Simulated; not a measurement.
Input of a run:

Contents of input.yaml:

```yaml
crystal:
  lattice:
    - [5.1487, 0.0, 0.0]
    - [0.0, 5.2023, 0.0]
    - [-0.8477618041, 0.0, 5.2551587544]
  atoms:
    - { symbol: Zr, position: [0.2762, 0.4603, 0.709] }
    - { symbol: Zr, position: [0.7238, 0.9603, 0.791] }
    - { symbol: Zr, position: [0.7238, 0.5397, 0.291] }
    - { symbol: Zr, position: [0.2762, 0.0397, 0.209] }
    - { symbol: O, position: [0.0694, 0.1685, 0.8463] }
    - { symbol: O, position: [0.9306, 0.6685, 0.6537] }
    - { symbol: O, position: [0.9306, 0.8315, 0.1537] }
    - { symbol: O, position: [0.0694, 0.3315, 0.3463] }
    - { symbol: O, position: [0.449, 0.7441, 0.9792] }
    - { symbol: O, position: [0.551, 0.2441, 0.5208] }
    - { symbol: O, position: [0.551, 0.2559, 0.0208] }
    - { symbol: O, position: [0.449, 0.7559, 0.4792] }
hamiltonian:
  xc: rpbe
  pseudopotentials: { kind: paw }
  dispersion: d3bj
kpoints:
  mp_grid: { grid: [5, 5, 5] }
scf:
  occupations: { method: fermi_dirac, width: 0.05 }
output:
  forces: true
  stress: true
  eigenvalues: true
relax:
  f_tol: 0.01
  max_steps: 40
  cell: { stress_tol: 0.05 }
```

Potentials or basis: built-in PAW.

Run with:

```sh
$ dft run input.yaml --threads 4 --pin off --max-ram 11264MiB --backend cpu --events-out ev --progress --plain --runs-dir out
```

(1) Estimate the space group after relaxing (to 0.05 Å).

(2) Predict the relaxed cell.

Results:

(1) P2_1/c (No. 14).

(2) a = 4.952 Å, b = 5.200 Å, c = 4.721 Å, α = 90.00°, β = 90.45°, γ = 90.00°.

Caveat: odd divisions of the mesh miss points on the zone boundary, where band edges often lie, so the gap on the mesh can be too wide.

Cost: the RPBE+D3(BJ) cell relaxation behind this (12 atoms in its input) took 2.2 min (wall time) on 4 threads of Arm Neoverse V2, with a peak memory of 0.67 GiB. The host was shared, and the program was a development build.
